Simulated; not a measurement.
# V under changes of volume

One of the cells (13.872 Å³/atom); the others are scaled copies at fixed shape and fractional positions:

```
V
1.0
     2.60429    0.00000    0.00000
    -1.30215    2.25538    0.00000
     0.00000    0.00000    4.72334
V
2
Cartesian
  0.0000 1.5036 1.1808
  1.3021 0.7518 3.5425
```

This isn't the form of V at room conditions, which is bcc.

| Quantity | Value |
| --- | --- |
| Program | unnamed code |
| Functional | r2SCAN |
| Potentials or basis | all-electron LAPW, scalar-relativistic |
| Cutoff | 262 eV (chosen from the basis error) |
| Basis error allowed | 0.001 eV/atom |
| k mesh | 12 × 12 × 6 |
| Occupations | fermi-dirac, width 0.05 eV |
| Spin | collinear spin, ferromagnetic start |
| Starting moments | [2.0, 2.0] μB |

| volume (Å³/atom) | energy over the lowest point (meV/atom) | pressure (GPa) | moment (μB per cell) |
| --- | --- | --- | --- |
| 13.039 | 14.32 | 8.6 | 0.00 |
| 13.317 | 3.60 | 4.3 | 0.00 |
| 13.594 | 0.00 | 0.4 | 0.00 |
| 13.872 | ? | ? | ? |
| 14.149 | 11.62 | -6.4 | 0.00 |
| 14.427 | 25.02 | -8.3 | 0.83 |
| 14.704 | 41.25 | -10.6 | 1.03 |

Task: What does the run at 13.872 Å³/atom give?

Result: Energy over the lowest point 2.88 meV/atom; pressure -3.2 GPa; moment 0.00 μB per cell.

Worked out: A Birch-Murnaghan fit of order 3 (a polynomial in V^(-2/3)) to the other rows has its minimum at 13.59 Å³/atom with B0 = V·E''(V) = 182 GPa (rough, since the energies scatter) at fixed shape and positions, which overstates the stiffness. It gives 3.28 meV/atom at 13.872 Å³/atom, against the run's 2.88, and -dE/dV = -3.5 GPa, against -3.2. The moment follows no smooth curve through the other rows.

Energies are extrapolated to zero smearing.

Caveats: the starting moments weren't kept (some runs).

Run times: 7 timed runs behind this (r2SCAN single point; inputs of 2 atoms) needed 34 to 52 s of wall time each (median 38 s), on 2 threads of Arm Neoverse V1. Launch command: `dft run input.yaml --threads 2 --pin off --max-ram 6144MiB --backend cpu --events-out ev --progress --plain --runs-dir out`. The hosts were shared, and the program was a development build.
